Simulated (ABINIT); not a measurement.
Runs of ABINIT 10.8.3 (patched build) on Mg2Ge. The structure is cubic, space group Fm-3m (No. 225). Conventional cell: a = 6.378 Å, b = 6.378 Å, c = 6.378 Å, α = 90.00°, β = 90.00°, γ = 90.00°. Around Ge (site symmetry m-3m) lie 8 Mg at 2.76 Å. Around Mg (site symmetry -43m) lie 4 Ge at 2.76 Å. 

```csv
task,level,potentials or basis,cutoff (eV),fine-grid cutoff,gap on the mesh (eV),pressure (GPa)
band structure,LDA,JTH PAW LDA v2.0,599,1197.3 eV,0.28,-2.4
band structure,PBEsol,JTH PAW PBE v2.0,599,1197.3 eV,0.23,-0.6
band structure,TB-mBJ,JTH PAW LDA v2.0,707,1306.15 eV,(a),-
band structure,r2SCAN,JTH PAW PBE v2.0,707,1306.15 eV,(b),-0.3
```

Alike in all rows: no spin polarisation; cell as given; k mesh 7 × 7 × 7; smearing fermi-dirac 0.05 eV.

**Question.** Estimate the missing entries.

**Answer.** (a) 0.69; (b) 0.59.

Caveats: the mesh misses the band edges, which the band path finds closer together; the PAW data sets were made with another functional, which shifts forces and pressure a little (some runs); the constant c of TB-mBJ comes from the pseudo density here, which moves gaps by up to 0.3 eV between sets of potentials (some runs).

A k mesh can miss the band edges, and the runs leave out spin-orbit coupling on Ge.

Runs at the PBE level aren't shown here.

Wall time of the runs with 3 atoms in the input: PBEsol band structure, 4 min; LDA band structure, 4.1 min; r2SCAN band structure, 15 min; TB-mBJ band structure, 21 min. They ran on one thread of Intel Xeon Platinum 8259CL (Skylake/Cascade Lake). Launch command: `abinit run.abi > log 2>&1`. The times give a sense of scale, and aren't a controlled comparison. The hosts were shared, so the times are rough.
